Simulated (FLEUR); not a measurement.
A run of FLEUR MaX-R8.1 (later development tree) is set up as follows.

File inp.xml:

```xml
<?xml version="1.0" encoding="UTF-8" standalone="no"?>
<fleurInput fleurInputVersion="0.39">
   <comment>
      TiAu                                                                                                
   </comment>
   <calculationSetup>
      <cutoffs Kmax="4.1" Gmax="12.7" GmaxXC="12.7" numbands="0"/>
      <scfLoop itmax="60" minDistance="0.00001" maxIterBroyd="15" imix="Anderson" alpha="0.05" precondParam="0.0" spinf="2.0" sdNocoIR="T"/>
      <coreElectrons ctail="T" frcor="F" kcrel="0" coretail_lmax="0"/>
      <xcFunctional name="vwn" relativisticCorrections="F"/>
      <magnetism jspins="1"/>
      <soc l_soc="F" theta="0.0" phi="0.0" spav="F"/>
      <expertModes spex="0" secvar="F"/>
      <geometryOptimization l_f="F" forcealpha="1.0" forcemix="BFGS" epsdisp="0.00001" epsforce="0.00001"/>
      <ldaU l_linMix="F" mixParam="0.05" spinf="1.0"/>
   </calculationSetup>
   <cell>
      <bzIntegration valenceElectrons="62.0" mode="hist" fermiSmearingEnergy="0.00183747">
         <kPointListSelection listName="default-1"/>
         <!-- k-points included here -->
         <xi:include xmlns:xi="http://www.w3.org/2001/XInclude" href="kpts.xml"> </xi:include>
      </bzIntegration>
      <!-- symmetry operations included here -->
      <xi:include xmlns:xi="http://www.w3.org/2001/XInclude" href="sym.xml"> </xi:include>
      <bulkLattice scale="1.0">
         <bravaisMatrix>
            <row-1>    8.7212209347825116     0.0000000000000000     0.0000000000000000</row-1>
            <row-2>    0.0000000000000000     5.5845080609516220     0.0000000000000000</row-2>
            <row-3>    0.0000000000000000     0.0000000000000000     9.3494445678981197</row-3>
         </bravaisMatrix>
      </bulkLattice>
   </cell>
   <atomSpecies>
      <species name="Gold (Au)" element="Au" atomicNumber="79">
         <mtSphere radius="2.48" gridPoints="819" logIncrement="0.016"/>
         <atomicCutoffs lmax="10" lnonsphr="10"/>
         <electronConfig flipSpins="F">
            <coreConfig>(1s1/2) (2s1/2) (2p1/2) (2p3/2) (3s1/2) (3p1/2) (3p3/2) (4s1/2) (3d3/2) (3d5/2) (4p1/2) (4p3/2) (4d3/2) (4d5/2) (4f5/2) (4f7/2)</coreConfig>
            <valenceConfig>(5s1/2) (5p1/2) (5p3/2) (6s1/2) (5d3/2) (5d5/2)</valenceConfig>
            <stateOccupation state="(6s1/2)" spinUp="0.500000" spinDown="0.500000"/>
         </electronConfig>
         <energyParameters s="6" p="6" d="5" f="5"/>
         <lo type="SCLO" l="0" n="5" eDeriv="0"/>
         <lo type="SCLO" l="1" n="5" eDeriv="0"/>
         <lo type="SCLO" l="1" n="5" eDeriv="1"/>
         <lo type="SCLO" l="2" n="5" eDeriv="2"/>
         <lo type="SCLO" l="3" n="5" eDeriv="2"/>
      </species>
      <species name="Titanium (Ti)" element="Ti" atomicNumber="22">
         <mtSphere radius="2.48" gridPoints="819" logIncrement="0.015"/>
         <atomicCutoffs lmax="10" lnonsphr="10"/>
         <electronConfig flipSpins="F">
            <coreConfig>(1s1/2) (2s1/2) (2p1/2) (2p3/2)</coreConfig>
            <valenceConfig>(3s1/2) (3p1/2) (3p3/2) (4s1/2) (3d3/2) (3d5/2)</valenceConfig>
            <stateOccupation state="(3d3/2)" spinUp="0.400000" spinDown="0.400000"/>
            <stateOccupation state="(3d5/2)" spinUp="0.600000" spinDown="0.600000"/>
         </electronConfig>
         <energyParameters s="4" p="4" d="3" f="4"/>
         <lo type="SCLO" l="0" n="3" eDeriv="0"/>
         <lo type="SCLO" l="1" n="3" eDeriv="0"/>
         <lo type="SCLO" l="1" n="3" eDeriv="1"/>
         <lo type="SCLO" l="2" n="3" eDeriv="2"/>
         <lo type="SCLO" l="3" n="4" eDeriv="2"/>
      </species>
   </atomSpecies>
   <atomGroups>
      <atomGroup species="Gold (Au)">
         <relPos label="                   1">-1.000/4.000 1.000/2.000 -.3241104800</relPos>
         <relPos label="                   2">1.000/4.000 1.000/2.000 .3241104800</relPos>
         <force calculate="T" relaxXYZ="TTT"/>
      </atomGroup>
      <atomGroup species="Titanium (Ti)">
         <relPos label="                   3">-1.000/4.000 .0000000000 .1798094900</relPos>
         <relPos label="                   4">1.000/4.000 .0000000000 -.1798094900</relPos>
         <force calculate="T" relaxXYZ="TTT"/>
      </atomGroup>
   </atomGroups>
   <output dos="F" band="F" slice="F">
      <checks vchk="F" cdinf="F"/>
      <bandDOS minEnergy="-.5*Htr" maxEnergy="0.5*Htr" sigma="0.015" storeEVData="T"/>
      <vacuumDOS vacdos="F" integ="F" star="F" nstars="0" locx1="0.0" locy1="0.0" locx2="0.0" locy2="0.0" nstm="0" tworkf="0.0"/>
      <unfoldingBand unfoldBand="F" supercellX="1" supercellY="1" supercellZ="1"/>
      <plotting iplot="0" polar="F">
         <plot TwoD="T" vec1="  1.0  0.0  0.0" vec2="  0.0  1.0  0.0" vec3="  0.0  0.0  1.0" zero="  0.0  0.0  0.0" file="plot"/>
      </plotting>
      <chargeDensitySlicing numkpt="0" minEigenval="0.0" maxEigenval="0.0" nnne="0" pallst="F"/>
      <specialOutput eonly="F"/>
      <moessbauerParams electricFieldGradient="T" isomerShift="T" coreHyperfine="T" valenceHyperfine="T"/>
      <magneticCircularDichroism mcd="F" energyLo="-10.0" energyUp="0.0"/>
   </output>
  <!-- We include the file relax.xml here to enable relaxations (see documentation) -->
  <xi:include xmlns:xi="http://www.w3.org/2001/XInclude" href="relax.xml"> <xi:fallback/> </xi:include>
</fleurInput>
```

The input crystal.txt:

```
TiAu
&input cartesian=F /
4.6150713700  0.0000000000  0.0000000000
0.0000000000  2.9551944000  0.0000000000
0.0000000000  0.0000000000  4.9475130000
1.8897261246
1.0 1.0 1.0

4
79 0.7500000000  0.5000000000  0.6758895200
79 0.2500000000  0.5000000000  0.3241104800
22 0.7500000000  0.0000000000  0.1798094900
22 0.2500000000  0.0000000000  0.8201905100

&kpt div1=6 div2=9 div3=6 gamma=T /
```

The input inp.xml (bands):

```
<?xml version="1.0" encoding="UTF-8" standalone="no"?>
<fleurInput fleurInputVersion="0.39">
   <comment>
      TiAu                                                                                                
   </comment>
   <calculationSetup>
      <cutoffs Kmax="4.1" Gmax="12.7" GmaxXC="12.7" numbands="0"/>
      <scfLoop itmax="60" minDistance="0.00001" maxIterBroyd="15" imix="Anderson" alpha="0.05" precondParam="0.0" spinf="2.0" sdNocoIR="T"/>
      <coreElectrons ctail="T" frcor="F" kcrel="0" coretail_lmax="0"/>
      <xcFunctional name="vwn" relativisticCorrections="F"/>
      <magnetism jspins="1"/>
      <soc l_soc="F" theta="0.0" phi="0.0" spav="F"/>
      <expertModes spex="0" secvar="F"/>
      <geometryOptimization l_f="F" forcealpha="1.0" forcemix="BFGS" epsdisp="0.00001" epsforce="0.00001"/>
      <ldaU l_linMix="F" mixParam="0.05" spinf="1.0"/>
   </calculationSetup>
   <cell>
      <bzIntegration valenceElectrons="62.0" mode="hist" fermiSmearingEnergy="0.00183747">
         <kPointListSelection listName="path-1"/>
         <!-- k-points included here -->
         <xi:include xmlns:xi="http://www.w3.org/2001/XInclude" href="kpts.xml"> </xi:include>
      </bzIntegration>
      <!-- symmetry operations included here -->
      <xi:include xmlns:xi="http://www.w3.org/2001/XInclude" href="sym.xml"> </xi:include>
      <bulkLattice scale="1.0">
         <bravaisMatrix>
            <row-1>    8.7212209347825116     0.0000000000000000     0.0000000000000000</row-1>
            <row-2>    0.0000000000000000     5.5845080609516220     0.0000000000000000</row-2>
            <row-3>    0.0000000000000000     0.0000000000000000     9.3494445678981197</row-3>
         </bravaisMatrix>
      </bulkLattice>
   </cell>
   <atomSpecies>
      <species name="Gold (Au)" element="Au" atomicNumber="79">
         <mtSphere radius="2.48" gridPoints="819" logIncrement="0.016"/>
         <atomicCutoffs lmax="10" lnonsphr="10"/>
         <electronConfig flipSpins="F">
            <coreConfig>(1s1/2) (2s1/2) (2p1/2) (2p3/2) (3s1/2) (3p1/2) (3p3/2) (4s1/2) (3d3/2) (3d5/2) (4p1/2) (4p3/2) (4d3/2) (4d5/2) (4f5/2) (4f7/2)</coreConfig>
            <valenceConfig>(5s1/2) (5p1/2) (5p3/2) (6s1/2) (5d3/2) (5d5/2)</valenceConfig>
            <stateOccupation state="(6s1/2)" spinUp="0.500000" spinDown="0.500000"/>
         </electronConfig>
         <energyParameters s="6" p="6" d="5" f="5"/>
         <lo type="SCLO" l="0" n="5" eDeriv="0"/>
         <lo type="SCLO" l="1" n="5" eDeriv="0"/>
         <lo type="SCLO" l="1" n="5" eDeriv="1"/>
         <lo type="SCLO" l="2" n="5" eDeriv="2"/>
         <lo type="SCLO" l="3" n="5" eDeriv="2"/>
      </species>
      <species name="Titanium (Ti)" element="Ti" atomicNumber="22">
         <mtSphere radius="2.48" gridPoints="819" logIncrement="0.015"/>
         <atomicCutoffs lmax="10" lnonsphr="10"/>
         <electronConfig flipSpins="F">
            <coreConfig>(1s1/2) (2s1/2) (2p1/2) (2p3/2)</coreConfig>
            <valenceConfig>(3s1/2) (3p1/2) (3p3/2) (4s1/2) (3d3/2) (3d5/2)</valenceConfig>
            <stateOccupation state="(3d3/2)" spinUp="0.400000" spinDown="0.400000"/>
            <stateOccupation state="(3d5/2)" spinUp="0.600000" spinDown="0.600000"/>
         </electronConfig>
         <energyParameters s="4" p="4" d="3" f="4"/>
         <lo type="SCLO" l="0" n="3" eDeriv="0"/>
         <lo type="SCLO" l="1" n="3" eDeriv="0"/>
         <lo type="SCLO" l="1" n="3" eDeriv="1"/>
         <lo type="SCLO" l="2" n="3" eDeriv="2"/>
         <lo type="SCLO" l="3" n="4" eDeriv="2"/>
      </species>
   </atomSpecies>
   <atomGroups>
      <atomGroup species="Gold (Au)">
         <relPos label="                   1">-1.000/4.000 1.000/2.000 -.3241104800</relPos>
         <relPos label="                   2">1.000/4.000 1.000/2.000 .3241104800</relPos>
         <force calculate="T" relaxXYZ="TTT"/>
      </atomGroup>
      <atomGroup species="Titanium (Ti)">
         <relPos label="                   3">-1.000/4.000 .0000000000 .1798094900</relPos>
         <relPos label="                   4">1.000/4.000 .0000000000 -.1798094900</relPos>
         <force calculate="T" relaxXYZ="TTT"/>
      </atomGroup>
   </atomGroups>
   <output dos="F" band="T" slice="F">
      <checks vchk="F" cdinf="F"/>
      <bandDOS minEnergy="-.5*Htr" maxEnergy="0.5*Htr" sigma="0.015" storeEVData="T"/>
      <vacuumDOS vacdos="F" integ="F" star="F" nstars="0" locx1="0.0" locy1="0.0" locx2="0.0" locy2="0.0" nstm="0" tworkf="0.0"/>
      <unfoldingBand unfoldBand="F" supercellX="1" supercellY="1" supercellZ="1"/>
      <plotting iplot="0" polar="F">
         <plot TwoD="T" vec1="  1.0  0.0  0.0" vec2="  0.0  1.0  0.0" vec3="  0.0  0.0  1.0" zero="  0.0  0.0  0.0" file="plot"/>
      </plotting>
      <chargeDensitySlicing numkpt="0" minEigenval="0.0" maxEigenval="0.0" nnne="0" pallst="F"/>
      <specialOutput eonly="F"/>
      <moessbauerParams electricFieldGradient="T" isomerShift="T" coreHyperfine="T" valenceHyperfine="T"/>
      <magneticCircularDichroism mcd="F" energyLo="-10.0" energyUp="0.0"/>
   </output>
  <!-- We include the file relax.xml here to enable relaxations (see documentation) -->
  <xi:include xmlns:xi="http://www.w3.org/2001/XInclude" href="relax.xml"> <xi:fallback/> </xi:include>
</fleurInput>
```

Potentials or basis: all-electron, FLAPW.

Run with:

```bash
$ inpgen -f crystal.txt -profile fastHighL
$ # inp.xml edited to the form shown
$ fleur_MPI
$ fleur_MPI   # second run, on inp.xml (bands)
```

**Question.** What does it give for the band gap along the path?

**Answer.** None (metal or under the smearing width).

Core levels (eV from the Fermi level):
```
atom                                                                                                                                                                                                                                     levels
1 Au  1s1/2 -80590.8, 2s1/2 -14208.1, 2p1/2 -13627.2, 2p3/2 -11793.2, 3s1/2 -3351.5, 3p1/2 -3090.0, 3p3/2 -2685.4, 4s1/2 -725.4, 3d3/2 -2250.5, 3d5/2 -2163.5, 4p1/2 -613.9, 4p3/2 -516.6, 4d3/2 -334.1, 4d5/2 -316.0, 4f5/2 -81.7, 4f7/2 -77.9
2 Au  1s1/2 -80590.8, 2s1/2 -14208.1, 2p1/2 -13627.2, 2p3/2 -11793.2, 3s1/2 -3351.5, 3p1/2 -3090.0, 3p3/2 -2685.4, 4s1/2 -725.4, 3d3/2 -2250.5, 3d5/2 -2163.5, 4p1/2 -613.9, 4p3/2 -516.6, 4d3/2 -334.1, 4d5/2 -316.0, 4f5/2 -81.7, 4f7/2 -77.9
3 Ti                                                                                                                                                                                    1s1/2 -4849.6, 2s1/2 -529.8, 2p1/2 -442.1, 2p3/2 -436.4
4 Ti                                                                                                                                                                                    1s1/2 -4849.6, 2s1/2 -529.8, 2p1/2 -442.1, 2p3/2 -436.4
```

Caveat: spin-orbit coupling is left out, which moves the levels of the heavy elements.

Cost: the LDA band structure behind this (4 atoms in its input) took 5.6 min on one thread of Intel Xeon at 2.7 GHz. Command: `inpgen -f crystal.txt -profile fastHighL; fleur_MPI; fleur_MPI (bands)`. The host was shared with other jobs.
